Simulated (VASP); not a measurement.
The system is Ni3Sn.

```
Sn Ni
1.0
     0.00000    2.99000    2.99000
     2.99000    0.00000    2.99000
     2.99000    2.99000    0.00000
Sn Ni
1 3
Direct
  0.00000 0.00000 0.00000
  0.75000 0.75000 0.75000
  0.25000 0.25000 0.25000
  0.50000 0.50000 0.50000
```

* Program: VASP 6.6.1
* Task: single point
* Functional: PBE
* Potentials or basis: VASP PAW PBE potentials, release 64 (Sn_d, Ni)
* Cutoff: 520 eV
* k mesh: 8 × 8 × 8
* Occupations: fermi-dirac, width 0.05 eV
* Spin: collinear spin, ferromagnetic start
* Starting moments: [0.0, 1.0, 1.0, 1.0] μB

On this cell: pressure -3.1 GPa; largest force zero by symmetry; net moment 0.00 μB per cell; band gap on the k mesh none (metal or under the smearing width).

The same run follows on a disturbed copy (atoms moved at random, drawn with an rms of 0.05 Å):

```
Sn Ni
1.0
     0.00000    2.99000    2.99000
     2.99000    0.00000    2.99000
     2.99000    2.99000    0.00000
Sn Ni
1 3
Direct
  0.00596 0.00519 0.98211
  0.74210 0.75621 0.76454
  0.24653 0.25938 0.24550
  0.51038 0.50228 0.48966
```

Problem. What changes?

Solution. The energy (extrapolated to zero smearing) moves by +11.1 meV/atom; pressure -2.6 GPa; largest force 0.699 eV/Å; net moment 0.00 μB per cell; band gap on the k mesh none (metal or under the smearing width).

Forces on the atoms (eV/Å):
```
Sn   0.624  0.278 -0.147
Ni  -0.513 -0.209  0.153
Ni  -0.338 -0.050  0.140
Ni   0.228 -0.019 -0.146
```

Stress tensor (GPa, compression positive):
```
-2.84  0.10  0.07
 0.10 -2.48  0.29
 0.07  0.29 -2.50
```

Timing: of two timed runs behind this (PBE single point; inputs of 4 atoms), the shorter needed 1.7 min of wall time and the longer 12 min, on one MPI rank of Intel Xeon Platinum 8488C (Sapphire Rapids). Launch command: `mpirun -np 1 vasp_std > vasp.out`. The hosts were shared with other jobs.
